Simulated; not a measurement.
The cell is ZnGeAs2 (I-42d) from a database of computed structures; cell and atoms were relaxed with r2SCAN. It is tetragonal, I-42d (No. 122); a = 5.673 Å, c = 11.201 Å in the conventional setting, 22.53 Å³ an atom. Around Zn lie 4 As at 2.45 Å; around Ge lie 4 As at 2.44 Å; around As lie 2 Ge at 2.44 Å and 2 Zn at 2.45 Å.

```cif
data_structure
_symmetry_space_group_name_H-M 'I-42d'
_symmetry_Int_Tables_number 122
_cell_length_a 5.6729
_cell_length_b 5.6729
_cell_length_c 11.2008
_cell_angle_alpha 90.000
_cell_angle_beta 90.000
_cell_angle_gamma 90.000
_cell_volume 360.47
loop_
_atom_site_label
_atom_site_type_symbol
_atom_site_symmetry_multiplicity
_atom_site_Wyckoff_symbol
_atom_site_fract_x
_atom_site_fract_y
_atom_site_fract_z
_atom_site_occupancy
Zn1 Zn 4 a 0.00000 0.00000 0.00000 1
Ge1 Ge 4 b 0.50000 0.50000 0.00000 1
As1 As 8 d 0.25000 0.24895 0.37500 1
```

5 runs of the program on this cell differ in the functional (and in the settings that go with it). Levels are in eV from each run's valence top; v1 is the last filled band, c1 the first empty one.

Run A, mean stress +0.5 GPa (compression positive):
```
point     v4     v3     v2     v1    c1    c2
    Γ  -2.86  -0.08  -0.08   0.00  1.60  2.45
    X  -1.36  -1.36  -0.91  -0.91  1.91  1.91
    P  -1.33  -1.33  -1.28  -1.28  2.65  2.65
```

Run B, mean stress -2.4 GPa (compression positive):
```
point     v4     v3     v2     v1    c1    c2
    Γ  -2.58  -0.08  -0.08   0.00  0.01  1.13
    X  -1.24  -1.24  -0.79  -0.79  0.48  0.48
    P  -1.21  -1.21  -1.17  -1.17  1.26  1.26
```

Run C, mean stress 0.0 GPa (compression positive):
```
point     v4     v3     v2     v1    c1    c2
    Γ  -2.66  -0.09  -0.09   0.00  0.60  1.49
    X  -1.28  -1.28  -0.83  -0.83  0.90  0.90
    P  -1.25  -1.25  -1.20  -1.20  1.61  1.61
```

Run D, mean stress +2.7 GPa (compression positive):
```
point     v4     v3     v2     v1    c1    c2
    Γ  -2.57  -0.09  -0.09   0.00  0.19  1.23
    X  -1.24  -1.24  -0.80  -0.80  0.60  0.60
    P  -1.21  -1.21  -1.17  -1.17  1.35  1.35
```

Run E, mean stress +0.7 GPa (compression positive):
```
point     v4     v3     v2     v1    c1    c2
    Γ  -2.79  -0.08  -0.08   0.00  1.04  1.82
    X  -1.33  -1.33  -0.88  -0.88  1.31  1.31
    P  -1.30  -1.30  -1.25  -1.25  2.03  2.03
```

Q: Match the runs to LDA, PBE, r2SCAN, HSE06, PBE0.

A: A is PBE0, B is LDA, C is r2SCAN, D is PBE, E is HSE06. In order of the gap: LDA 0.01, PBE 0.19, r2SCAN 0.60, HSE06 1.04, PBE0 1.60 eV. The stress vanishes for r2SCAN, which relaxed the cell.

Spin-unpolarised throughout; all numbers are computed.

Spin-orbit coupling is left out.

The program warns that its thresholds are loose for a hybrid's stress.

Gaps or overlaps of about a tenth of an eV are at the limit of these meshes: between the points read a gap can be smaller or closed.

Wall times with 8 atoms in the input: LDA single point, 17 s on 2 threads; PBE band structure, 36 s on 2 threads; r2SCAN single point, 41 s on 2 threads; PBE relaxation, 50 s on 2 threads; r2SCAN relaxation, 2 min on 2 threads; HSE06 single point, 2.5 min on one NVIDIA H100 GPU, with 2 threads; PBE0 single point, 3.2 min on one NVIDIA H100 GPU, with 2 threads. They ran on 2 threads of AMD EPYC 7R13 (Zen 3), plus one NVIDIA H100 GPU for 2 of the runs. The times give a sense of scale, and aren't a controlled comparison. The hosts were shared, so the times are rough. The program was a development build.
